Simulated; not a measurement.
# Two inputs for PdS2

This input was run with an electronic-structure code:

```yaml
crystal:
  lattice:
    - [5.46, 0.0, 0.0]
    - [0.0, 5.541, 0.0]
    - [0.0, 0.0, 7.531]
  atoms:
    - { symbol: Pd, position: [0.0, 0.0, 0.0] }
    - { symbol: Pd, position: [0.5, 0.0, 0.5] }
    - { symbol: Pd, position: [0.5, 0.5, 0.0] }
    - { symbol: Pd, position: [0.0, 0.5, 0.5] }
    - { symbol: S, position: [0.107, 0.112, 0.425] }
    - { symbol: S, position: [0.393, 0.888, 0.925] }
    - { symbol: S, position: [0.607, 0.388, 0.575] }
    - { symbol: S, position: [0.893, 0.612, 0.075] }
    - { symbol: S, position: [0.893, 0.888, 0.575] }
    - { symbol: S, position: [0.607, 0.112, 0.075] }
    - { symbol: S, position: [0.393, 0.612, 0.425] }
    - { symbol: S, position: [0.107, 0.388, 0.925] }
kpoints:
  mp_grid: { grid: [6, 6, 5] }
scf:
  occupations: { method: fermi_dirac, width: 0.05 }
hamiltonian:
  xc: pbe
  pseudopotentials: { kind: paw }
  hubbard: { sites: [{ species: Pd, l: d, u_eff: 4.0 }], double_counting: fll }
output:
  forces: true
  stress: true
  populations: true
  efg:
    quadrupole_moments_barn: { Pd: 0.66, S: -0.0694 }
    contact_densities: true
```

It converged. Of its output the block on the nuclei alone is shown, without the SCF iterations, energies, forces and stress (one atom of each set):

```
--- PAW observables at the nuclei: V_zz in 10²¹ V/m², potentials from the cell's mean, atoms counted from 1 ---
  atom   1  Pd V_zz =    -6.712228   η = 0.1315   by run symmetry: allowed   C_q = -107.1186 MHz
            electrostatic potential = -7244.716128 V   contact ρ = 865651.251560 e/Å³
  atom   5  S  V_zz =   +17.920940   η = 0.6395   by run symmetry: allowed   C_q = -30.0729 MHz
            electrostatic potential = -1633.956185 V   contact ρ = 19771.418193 e/Å³
```

Q: Can these gradients be trusted, and how do they compare with a run on standard settings?

A: As results of these settings, within the limits told below. Against the standard input the change is `hamiltonian.hubbard`: not typed → {sites: [{species: Pd, l: d, u_eff: 4.0}], double_counting: fll}. A site carries the number of its first atom; V_zz in 10²¹ V/m².

```json
{"site": "Pd", "V_zz standard": "-7.10", "η standard": "0.13", "V_zz here": "-6.71", "η here": "0.13"}
{"site": "S", "V_zz standard": "17.44", "η standard": "0.62", "V_zz here": "17.92", "η here": "0.64"}
```

The largest change of V_zz is on S, from 17.44 to 17.92. In per cent, |V_zz| changes by -5 on Pd, +3 on S (all sites that start above 2). The changed run opens a gap. SCF iterations: 6 and 8.

On the reference run: The calculated pressure of 7 GPa (PBE) comes partly from the unrelaxed atoms: it is 3.3 GPa once they are relaxed in the same cell. The largest force is 0.8 eV/Å, so the atoms aren't at the calculated equilibrium and relaxing them would move these values. With no gap above 0.1 eV, as in a metal, the gradients can converge slowly in k. Without spin–orbit coupling (the program notes it for Pd) the gradients can shift by some per cent, and by up to a factor of two, as the program warns. With these PAW files V_zz is typically within 2 to 3 % of all-electron values, but misses above 10 % occur on Pd. Semilocal functionals make gaps too small and can close them, so the real compound need not be a metal.

Time and hardware: 3 timed runs behind this (inputs of 12 atoms) took 59 s to 2.5 min of wall time each, on one thread of Arm Neoverse V2. Launch command: `dft run input.yaml --threads 1 --pin off --max-ram 2560MiB --backend cpu --events-out ev --progress --plain --runs-dir out`. The hosts were shared with other jobs. The program was a development build.
